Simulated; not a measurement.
# OsO2 (P4_2/mnm): notebook

The runs below take OsO2 through relaxation of cell and atoms, with PBE.

All numbers are computed with an electronic-structure code; they aren't measurements. Logs are shortened: lines on timing, memory, paths and dates and some standing lists are left out, and cuts for length are marked.

## (1) The crystal as given

Symmetry: P4_2/mnm, No. 136, tetragonal system. Conventional cell: a = 4.500 Å, b = 4.500 Å, c = 3.184 Å, α = 90.00°, β = 90.00°, γ = 90.00°. Os (site symmetry mmm) has 6 O at 1.96 to 2.01 Å as nearest neighbours. O (site symmetry m2m) is surrounded by 3 Os at 1.96 to 2.01 Å.

## (2) Relaxation of cell and atoms, PBE, target pressure 5 GPa, at which the enthalpy is minimised

File input.yaml:

```yaml
crystal:
  lattice:
    - [4.5003, 0.0, 0.0]
    - [0.0, 4.5003, 0.0]
    - [0.0, 0.0, 3.1839]
  atoms:
    - { symbol: Os, position: [0.5, 0.5, 0.5] }
    - { symbol: Os, position: [0.0, 0.0, 0.0] }
    - { symbol: O, position: [0.8081, 0.1919, 0.5] }
    - { symbol: O, position: [0.6919, 0.6919, 0.0] }
    - { symbol: O, position: [0.1919, 0.8081, 0.5] }
    - { symbol: O, position: [0.3081, 0.3081, 0.0] }
hamiltonian:
  xc: pbe
  pseudopotentials: { kind: paw }
kpoints:
  mp_grid: { grid: [5, 5, 6] }
scf:
  occupations: { method: fermi_dirac, width: 0.05 }
output:
  forces: true
  stress: true
  eigenvalues: true
  write_density: true
  write_potential: true
  elf: true
  volumetric_format: npy
relax:
  f_tol: 0.01
  max_steps: 40
  cell: { stress_tol: 0.05, p_target: 5.0 }
```

Potentials or basis: built-in PAW.

On the command line:

```
$ dft run input.yaml --threads 2 --pin off --max-ram 5632MiB --backend cpu --events-out ev --progress --plain --runs-dir out
```

What it wrote:

```text
Warning: RAYON_NUM_THREADS=2 ignored (pool sized by the plan → 2); use --threads N
Engine: dft, x86_64-unknown-linux-gnu
Pseudopotentials: kind: paw
Pseudopotential: Os, paw, valence charge 16, recommended cutoff 420 eV (normal), Os.paw
Pseudopotential: O, paw, valence charge 6, recommended cutoff 420 eV (normal), O.paw
Functional definition: PBE
  parameter kappa = 0.804
  parameter beta = 0.06672455060314922
  exchange = pbe_x(kappa = kappa, mu = beta*pi^2/3)
  correlation = pbe_c(beta = beta)
Crystal: 6 atoms, lattice volume = 64.483 Å³
Basis set: ecut = 420 eV, 1243 PW (Γ), exchange–correlation on 64×64×48 points (8 copies of the dense FFT grid, shifted against one another)
Bands: 34, of which v1, the nominal top of the filled ones, is band 28 counted from 1 (27 counted from 0)
Symmetry: 16 space group operations
Space group: P42/mnm (ITA 136), of the structure as read, at distance tolerance 4.0e-5 Å
k-points: 24 of 150
Non-local potential: Os, projectors of the file, l = 0: 3, l = 1: 2, l = 2: 2, l = 3: 1
Non-local potential: O, projectors of the file, l = 0: 2, l = 1: 2, l = 2: 1
PAW form: soft (Blöchl's): semilocal exchange-correlation on the pseudo side does not see the compensation charge
PAW one-centre angular grid: Os, 590 points (default); XC on 64 Gauss nodes
PAW one-centre angular grid: O, 110 points (default); XC on 64 Gauss nodes
Initial density: superposition of atomic densities (neutral atoms: chi_scale 0, normalization atom), corrected by the library's trained network
Initial wavefunctions: pseudopotential atomic-orbital guess
Functional: x = pbe(κ = 0.804, μ = 0.2195149727645171), c = pbe(β = 0.06672455060314922)
SCF iter   1: F=—  HF=-25034.320745 eV  |F-HF|=—  |Δ(HF+E_count)|=         —  Δρ=1.12e-2  dr2=3.00e-2  ethr=1.77e-3  ⟨swp⟩=5.7  Hψ=3091  notcnv=0  defer=5
preconditioner: auto → LDOS  [metal: Δε(μ)=0.019 eV  Ē_g=10.785 eV  σ=0.050 eV  W_gap=0.09  n_scr=18 (ndim 8)  ℏωp=29.2 eV  f_vac=0.028  D(μ)=3.83/eV (n_scr^D=38)  β→1.0]
SCF iter   2: F=—  HF=-25034.317447 eV  |F-HF|=—  |Δ(HF+E_count)|=   3.30e-3  Δρ=3.47e-3  dr2=3.39e-3  ethr=5.35e-5  ⟨swp⟩=2.3  Hψ=1721  notcnv=0  defer=6
SCF iter   3: F=—  HF=-25034.316233 eV  |F-HF|=—  |Δ(HF+E_count)|=   1.21e-3  Δρ=8.57e-4  dr2=3.37e-4  ethr=6.06e-6  ⟨swp⟩=2.1  Hψ=1445  notcnv=0  defer=6
SCF iter   4: F=—  HF=-25034.316159 eV  |F-HF|=—  |Δ(HF+E_count)|=   7.40e-5  Δρ=2.45e-4  dr2=3.29e-5  ethr=6.02e-7  ⟨swp⟩=2.0  Hψ=1168  notcnv=0  defer=6
SCF iter   5: F=—  HF=-25034.316030 eV  |F-HF|=—  |Δ(HF+E_count)|=   1.30e-4  Δρ=7.22e-5  dr2=2.31e-6  ethr=5.87e-8  ⟨swp⟩=2.4  Hψ=1258  notcnv=0  defer=6
SCF iter   6: F=-25034.316029 eV  HF=-25034.316029 eV  |F-HF|=1.18e-8  |Δ(HF+E_count)|=   3.60e-7  Δρ=1.18e-5  dr2=5.11e-8  ethr=1.79e-10  ⟨swp⟩=7.9  Hψ=5540  notcnv=0
SCF 1 converged in 6 iterations: F = -25034.316029 eV  dr2 = 5.11e-8
relax step   1: F+E_penalty+E_count = -25034.31602931 eV  Δ(F+E_penalty+E_count) = +0.000e0 eV  max|allowed force component| = 7.026e-3 eV/Å  Δτ_max = 0.0000 Å  P = +3.537 GPa  Ω = 64.483 Å³  (6 SCF iters, dr2 threshold 1.00e-7 eV, accepted)
Crystal: 6 atoms, lattice volume = 64.049 Å³
Initial density: handed on by an earlier stage of this run
Initial wavefunctions: those handed on with the density
iter 1 solved again at ethr=3.26e-6 eV; its pass at ethr=3.10e-3 eV (dr2=1.83e-3 eV) is discarded
SCF iter   1: F=—  HF=-25034.310340 eV  |F-HF|=—  |Δ(HF+E_count)|=         —  Δρ=2.65e-3  dr2=1.75e-3  ethr=3.26e-6  ⟨swp⟩=2.0  Hψ=4222  notcnv=0
preconditioner: auto → LDOS  [metal: Δε(μ)=0.024 eV  Ē_g=10.843 eV  σ=0.050 eV  W_gap=0.12  n_scr=18 (ndim 8)  ℏωp=29.3 eV  f_vac=0.017  D(μ)=3.82/eV (n_scr^D=38)  β→1.0]
SCF iter   2: F=—  HF=-25034.310367 eV  |F-HF|=—  |Δ(HF+E_count)|=   2.66e-5  Δρ=1.27e-3  dr2=6.13e-4  ethr=3.13e-6  ⟨swp⟩=2.1  Hψ=1405  notcnv=0
SCF iter   3: F=—  HF=-25034.310145 eV  |F-HF|=—  |Δ(HF+E_count)|=   2.22e-4  Δρ=2.40e-4  dr2=2.10e-5  ethr=1.09e-6  ⟨swp⟩=2.0  Hψ=1382  notcnv=0
SCF iter   4: F=—  HF=-25034.310010 eV  |F-HF|=—  |Δ(HF+E_count)|=   1.35e-4  Δρ=3.73e-5  dr2=5.70e-7  ethr=1.07e-9  ⟨swp⟩=8.2  Hψ=6105  notcnv=0
SCF iter   5: F=-25034.310010 eV  HF=-25034.310010 eV  |F-HF|=2.02e-8  |Δ(HF+E_count)|=   5.93e-8  Δρ=8.51e-6  dr2=3.86e-8  ethr=1.02e-9  ⟨swp⟩=6.8  Hψ=5336  notcnv=0
SCF 2 converged in 5 iterations: F = -25034.310010 eV  dr2 = 3.86e-8
[... 22 lines left out ...]
SCF iter   3: F=—  HF=-25034.309115 eV  |F-HF|=—  |Δ(HF+E_count)|=   5.01e-8  Δρ=3.66e-6  dr2=4.31e-9  ethr=3.05e-10  ⟨swp⟩=2.0  Hψ=1209  notcnv=0
SCF iter   4: F=—  HF=-25034.309115 eV  |F-HF|=—  |Δ(HF+E_count)|=   6.88e-9  Δρ=1.43e-6  dr2=8.20e-10  ethr=7.70e-12  ⟨swp⟩=2.9  Hψ=1602  notcnv=0
SCF iter   5: F=—  HF=-25034.309115 eV  |F-HF|=—  |Δ(HF+E_count)|=  1.53e-10  Δρ=6.78e-7  dr2=2.31e-10  ethr=1.46e-12  ⟨swp⟩=2.6  Hψ=1463  notcnv=0
SCF iter   6: F=-25034.309115 eV  HF=-25034.309115 eV  |F-HF|=2.55e-11  |Δ(HF+E_count)|=  3.27e-11  Δρ=1.65e-7  dr2=1.67e-11  ethr=1.00e-12  ⟨swp⟩=5.0  Hψ=3860  notcnv=0
SCF 5 converged in 6 iterations: F = -25034.309115 eV  dr2 = 1.67e-11
relax step   5: F+E_penalty+E_count = -25034.30911492 eV  Δ(F+E_penalty+E_count) = +1.611e-3 eV  max|allowed force component| = 2.737e-3 eV/Å  Δτ_max = 0.0000 Å  P = +4.951 GPa  Ω = 64.065 Å³  stress off target by 9.56e-2 GPa  SCF on the basis re-selected at this cell (its energy is not comparable with the rows above)  (6 SCF iters)
basis re-selected at this cell: Δ(F+E_penalty+E_count) = +1.611e-3 eV, ΔP = -0.051 GPa vs the last step (what re-selecting the basis moved, of the pressure what is left beyond the Pulay correction that the steps carried, after the strain that the cell walked since its last selection, with what the two solves' SCF thresholds leave and, on support functions, any second-order correction that the steps lacked; it is no measure of the basis error at this ecutwfc). The dense FFT grid was sized anew with the basis: this SCF ran on 30×30×24 points, the steps before it on 32×32×24, so part of this shift can come from that change (see relax.cell in the input reference). This SCF's stress stands 9.56e-2 GPa from its target on what of the cell is left free (relax.cell.stress_tol is 5.00e-2 GPa) and its largest allowed force component is 2.74e-3 eV/Å (relax.f_tol is 1.00e-2 eV/Å): not within both, so this SCF does not close the relaxation
Crystal: 6 atoms, lattice volume = 64.051 Å³
iter 1 solved again at ethr=1.55e-9 eV; its pass at ethr=3.10e-3 eV (dr2=8.68e-7 eV) is discarded
SCF iter   1: F=—  HF=-25034.308771 eV  |F-HF|=—  |Δ(HF+E_count)|=         —  Δρ=7.31e-5  dr2=1.29e-6  ethr=1.55e-9  ⟨swp⟩=3.0  Hψ=3898  notcnv=0
preconditioner: auto → LDOS  [metal: Δε(μ)=0.024 eV  Ē_g=10.845 eV  σ=0.050 eV  W_gap=0.12  n_scr=18 (ndim 8)  ℏωp=29.3 eV  f_vac=0.018  D(μ)=3.91/eV (n_scr^D=38)  β→1.0]
SCF iter   2: F=—  HF=-25034.308755 eV  |F-HF|=—  |Δ(HF+E_count)|=   1.67e-5  Δρ=2.38e-5  dr2=2.55e-7  ethr=1.55e-9  ⟨swp⟩=2.4  Hψ=1438  notcnv=0
SCF iter   3: F=-25034.308754 eV  HF=-25034.308754 eV  |F-HF|=1.40e-8  |Δ(HF+E_count)|=   9.35e-8  Δρ=7.20e-6  dr2=2.09e-8  ethr=4.08e-11  ⟨swp⟩=6.6  Hψ=5446  notcnv=0
SCF 6 converged in 3 iterations: F = -25034.308754 eV  dr2 = 2.09e-8
relax step   6: F+E_penalty+E_count = -25034.30875447 eV  Δ(F+E_penalty+E_count) = +3.605e-4 eV  max|allowed force component| = 2.606e-5 eV/Å  Δτ_max = 0.0000 Å  P = +4.997 GPa  Ω = 64.051 Å³  energy of the carried Pulay correction = +6.648e-5 eV  (3 SCF iters, dr2 threshold 2.28e-8 eV, accepted)
iter 1 solved again at ethr=6.78e-8 eV; its pass at ethr=3.10e-3 eV (dr2=3.79e-5 eV) is discarded
SCF iter   1: F=—  HF=-25034.308714 eV  |F-HF|=—  |Δ(HF+E_count)|=         —  Δρ=7.28e-6  dr2=2.02e-8  ethr=6.78e-8  ⟨swp⟩=3.3  Hψ=5228  notcnv=0
SCF iter   2: F=—  HF=-25034.308701 eV  |F-HF|=—  |Δ(HF+E_count)|=   1.33e-5  Δρ=6.55e-6  dr2=1.79e-8  ethr=3.60e-11  ⟨swp⟩=2.9  Hψ=1658  notcnv=0
SCF iter   3: F=—  HF=-25034.308701 eV  |F-HF|=—  |Δ(HF+E_count)|=   5.77e-9  Δρ=1.76e-6  dr2=1.07e-9  ethr=3.19e-11  ⟨swp⟩=2.9  Hψ=1474  notcnv=0
SCF iter   4: F=—  HF=-25034.308701 eV  |F-HF|=—  |Δ(HF+E_count)|=  5.09e-11  Δρ=4.77e-7  dr2=1.14e-10  ethr=1.91e-12  ⟨swp⟩=2.2  Hψ=1279  notcnv=0
SCF iter   5: F=-25034.308701 eV  HF=-25034.308701 eV  |F-HF|=1.09e-11  |Δ(HF+E_count)|=  1.46e-11  Δρ=1.41e-7  dr2=8.09e-12  ethr=1.00e-12  ⟨swp⟩=6.0  Hψ=3503  notcnv=0
SCF 7 converged in 5 iterations: F = -25034.308701 eV  dr2 = 8.09e-12
relax step   7: F+E_penalty+E_count = -25034.30870093 eV  Δ(F+E_penalty+E_count) = +5.354e-5 eV  max|allowed force component| = 1.757e-5 eV/Å  Δτ_max = 0.0000 Å  P = +4.996 GPa  Ω = 64.051 Å³  stress off target by 5.06e-3 GPa  SCF on the basis re-selected at this cell (its energy is not comparable with the rows above)  (5 SCF iters)
basis re-selected at this cell: Δ(F+E_penalty+E_count) = +5.354e-5 eV, ΔP = -0.001 GPa vs the last step (what re-selecting the basis moved, of the pressure what is left beyond the Pulay correction that the steps carried, after the strain that the cell walked since its last selection, with what the two solves' SCF thresholds leave and, on support functions, any second-order correction that the steps lacked; it is no measure of the basis error at this ecutwfc). This SCF's stress stands 5.06e-3 GPa from its target on what of the cell is left free (relax.cell.stress_tol is 5.00e-2 GPa) and its largest allowed force component is 1.76e-5 eV/Å (relax.f_tol is 1.00e-2 eV/Å): within both
SCF converged after 5 iterations
Free energy (F): -25034.308701 eV
Harris-Foulkes:  -25034.308701 eV  (|F-HF|=1.09e-11)
Internal energy: -25034.277721 eV  (E = F + TS)
E sigma→0 (E₀):  -25034.293211 eV
Entropy (-TS):   -0.030980 eV (-5.163 meV/atom)
Fermi energy:    14.508689 eV
--- Per-component energies (eV) ---
  E_band       = -399.473509
  E_kinetic    = 1824.082431
  E_local      = -3753.544795  (includes V_loc(G=0)·N_el)
  E_nonlocal   = 189.519827
  E_hartree    = 1419.891444
  E_xc         = -823.193954
  E_vxc        = -937.723010  (∫ρ·V_xc dr)
  E_paw        = -18656.073982  (= ΣΔE_a)
  E_vpaw       = -561.600711  (= ΣTr[D̂ρ^β])
  E_aug_tail   = 0.009844  (compensation charges beyond the density's cutoff)
  E_ewald      = -5234.968535
  E_smearing   = -0.030980  (= −TS)
  E_closure    = 0.000000  (closes the sum)
  Σ components = -25034.308701   (vs F -25034.308701, Δ=0.00e0)
--- Forces (eV/Å), atoms counted from 1 ---
  atom   1  Os     0.00000000    -0.00000000     0.00000000
  atom   2  Os     0.00000000     0.00000000     0.00000000
  atom   3  O      0.00001757    -0.00001757     0.00000000
  atom   4  O     -0.00001757    -0.00001757     0.00000000
  atom   5  O     -0.00001757     0.00001757     0.00000000
  atom   6  O      0.00001757     0.00001757     0.00000000
  max |Σ_I F_I| component: 4.34e-18 eV/Å
--- Stress (GPa, compression-positive) ---
        4.994935      -0.000000       0.000000
       -0.000000       4.994935       0.000000
        0.000000       0.000000       4.998695
  P = ⅓ Tr σ = 4.9962 GPa (49.962 kbar)
--- Band table (eV; the first three rows and the last of 24) ---
  k-point 0: bands = ["-72.2437", "-72.2409", "-31.9990", "-31.9990", "-31.6227", "-31.5964", "-31.4933", "-31.4933", "-6.8179", "-5.6562", "-4.4714", "-4.4714", "4.8374", "5.1284", "6.5838", "6.8123", "6.8123", "9.2774", "9.5843", "9.5843", "10.8114", "11.3863", "11.3863", "11.8804", "13.0638", "13.2167", "13.2167", "13.2721", "13.3707", "16.6720", "16.6915", "18.9275", "19.8504", "19.8504"]
  k-point 1: bands = ["-72.2426", "-72.2401", "-31.9962", "-31.9962", "-31.6582", "-31.6356", "-31.4881", "-31.4881", "-6.5566", "-5.5138", "-4.6207", "-4.6207", "5.2043", "5.3915", "6.8673", "6.9815", "6.9815", "8.4684", "9.7341", "9.8133", "9.8133", "10.6473", "10.6473", "11.5116", "13.3239", "13.5972", "13.6846", "13.9752", "13.9752", "16.3876", "17.1929", "19.1761", "19.1761", "19.6299"]
  k-point 2: bands = ["-72.2402", "-72.2388", "-31.9904", "-31.9904", "-31.7271", "-31.7143", "-31.4775", "-31.4775", "-5.9429", "-5.2925", "-4.9045", "-4.9045", "5.9641", "6.1092", "7.2616", "7.3760", "7.3760", "7.6871", "8.2652", "9.5868", "9.5868", "10.3205", "10.3205", "10.3658", "13.6665", "13.7927", "14.0509", "15.0151", "15.0151", "15.6058", "18.1023", "18.2915", "18.2915", "19.2601"]
  k-point 23: bands = ["-72.2386", "-72.2386", "-31.9896", "-31.9885", "-31.7572", "-31.7557", "-31.4730", "-31.4727", "-5.4069", "-5.2718", "-5.1426", "-5.0044", "6.1684", "6.4812", "6.6170", "6.7175", "7.2729", "7.8211", "9.0653", "9.1707", "10.1101", "10.2780", "10.9953", "11.1693", "13.4721", "13.8974", "13.9204", "14.0406", "14.8248", "15.3914", "17.4200", "17.8394", "18.9793", "19.4499"]
--- Relaxed structure (5 steps of the walk, 5 accepted, 2 SCFs on fresh bases) ---
  F+E_penalty+E_count = -25034.30870093 eV   max|allowed force component| = 1.757e-5 eV/Å   (the final SCF, on the basis selected at the relaxed cell)
  cell:  # Å, volume = 64.0513 Å³
    - [4.475119387291387, -1.0131547432207313e-34, 0.0]
    - [-3.1745515287582918e-34, 4.475119387291387, 0.0]
    - [0.0, 0.0, 3.1982948757885024]
  atoms:
    - { symbol: Os, position: [0.5, 0.5, 0.5] }
    - { symbol: Os, position: [3.1369499339017313e-23, 3.3126191302081337e-20, 0.0] }
    - { symbol: O, position: [0.8088645405278304, 0.19113545947216967, 0.5] }
    - { symbol: O, position: [0.6911354594721695, 0.6911354594721695, 0.0] }
    - { symbol: O, position: [0.19113545947216967, 0.8088645405278304, 0.5] }
    - { symbol: O, position: [0.30886454052783036, 0.30886454052783036, 0.0] }
```

Run time: 11 s. Hardware: 2 threads of Intel Xeon at 2.70GHz, shared host; peak memory 0.4 GiB.

Results:

```yaml
Free_energy: -25034.3087 eV
Relaxed_volume: 10.68 Å³/atom
Relaxed_cell: a = 4.475 Å, b = 4.475 Å, c = 3.198 Å, α = 90.00°, β = 90.00°, γ = 90.00°
Space_group_after_relaxing_to_0.05_Å: P4_2/mnm (No. 136)
Energy_change_on_relaxing_the_enthalpy_is_what_falls: +1.2 meV/atom
Ionic_steps: 7
Pressure_after_relaxing: 5.0 GPa
Band_gap_on_the_k_mesh: none (metal or under the smearing width)
```

Step by step:
```csv
step,energy change (eV),largest force (eV/Å),volume (Å³)
1,0.0000,0.0099,64.48
2,0.0060,0.0290,64.05
3,0.0054,0.0080,64.06
4,0.0053,0.0039,64.07
5,0.0069,0.0039,64.07
6,0.0073,0.0000,64.05
7,0.0073,0.0000,64.05
```

Final structure:
```cif
data_structure
_symmetry_space_group_name_H-M 'P 1'
_symmetry_Int_Tables_number 1
_cell_length_a 4.4751
_cell_length_b 4.4751
_cell_length_c 3.1983
_cell_angle_alpha 90.000
_cell_angle_beta 90.000
_cell_angle_gamma 90.000
_cell_volume 64.05
loop_
_atom_site_label
_atom_site_type_symbol
_atom_site_fract_x
_atom_site_fract_y
_atom_site_fract_z
_atom_site_occupancy
Os1 Os 0.50000 0.50000 0.50000 1
Os2 Os 0.00000 0.00000 0.00000 1
O1 O 0.80886 0.19114 0.50000 1
O2 O 0.69114 0.69114 0.00000 1
O3 O 0.19114 0.80886 0.50000 1
O4 O 0.30886 0.30886 0.00000 1
```

Levels at points of the mesh, in eV from the Fermi level:
| k point | band 25 | band 26 | band 27 | band 28 | band 29 | band 30 | band 31 | band 32 |
| --- | --- | --- | --- | --- | --- | --- | --- | --- |
| (0.00, 0.00, 0.00) | -1.44 | -1.29 | -1.29 | -1.24 | -1.14 | 2.16 | 2.18 | 4.42 |
| (0.00, 0.00, -0.50) | -0.73 | -0.73 | 0.13 | 0.13 | 1.01 | 1.01 | 3.40 | 3.40 |

Caveat: the plane-wave basis is chosen anew once the cell has moved, so the energies of steps on either side of that aren't comparable; the pressure holds a Pulay correction of +0.7 GPa for the finite cutoff.

(Continued in part 2 of 2.)
